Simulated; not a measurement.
TlPd3:

```
Tl Pd
1.0
     4.04772    0.00000    0.00000
     0.00000    4.04772    0.00000
     0.00000    0.00000    4.06540
Tl Pd
1 3
Direct
  0.00000 0.00000 0.00000
  0.00000 0.50000 0.50000
  0.50000 0.00000 0.50000
  0.50000 0.50000 0.00000
```

The cell comes from a database or a generator and needn't be the stable form of this composition.

* Program: an electronic-structure code
* Task: single point
* Functional: PBE
* Potentials or basis: built-in PAW
* Cutoff: 420 eV (not typed: the program's choice for these potentials)
* k mesh: 7 × 7 × 7
* Occupations: fermi-dirac, width 0.05 eV
* Spin: no spin polarisation

On this cell: pressure 3.4 GPa; largest force under 0.003 eV/Å; band gap on the k mesh none (metal or under the smearing width).

The same run follows on a disturbed copy (atoms moved at random, drawn with an rms of 0.05 Å):

```xyz
4
Lattice="4.0477 0.0000 0.0000 0.0000 4.0477 0.0000 0.0000 0.0000 4.0654" Properties=species:S:1:pos:R:3 pbc="T T T"
Tl    0.0014    0.0004    0.0303
Pd    0.0440    2.0245    2.0279
Pd    2.0204    0.0671    2.0324
Pd    2.0524    2.0152   -0.0214
```

Problem. What does the disturbed cell give?

Solution. The energy (extrapolated to zero smearing) moves by +6.2 meV/atom; pressure 3.7 GPa; largest force 0.475 eV/Å; band gap on the k mesh none (metal or under the smearing width).

Forces on the atoms (eV/Å):
```
Tl   0.048 -0.097 -0.203
Pd  -0.188  0.248  0.073
Pd   0.166 -0.443  0.045
Pd  -0.026  0.292  0.084
```

Stress tensor (GPa, compression positive):
```
 3.68 -0.17  0.05
-0.17  3.77  0.09
 0.05  0.09  3.56
```

Run times: of two timed runs behind this (PBE single point; inputs of 4 atoms), the shorter needed 2.3 s of wall time and the longer 15 s, on 2 threads of Arm Neoverse V2. Launch command: `dft run input.yaml --threads 2 --pin off --max-ram 5120MiB --backend cpu --events-out ev --progress --plain --runs-dir out`. The hosts were shared, so the times are rough. The program was a development build.
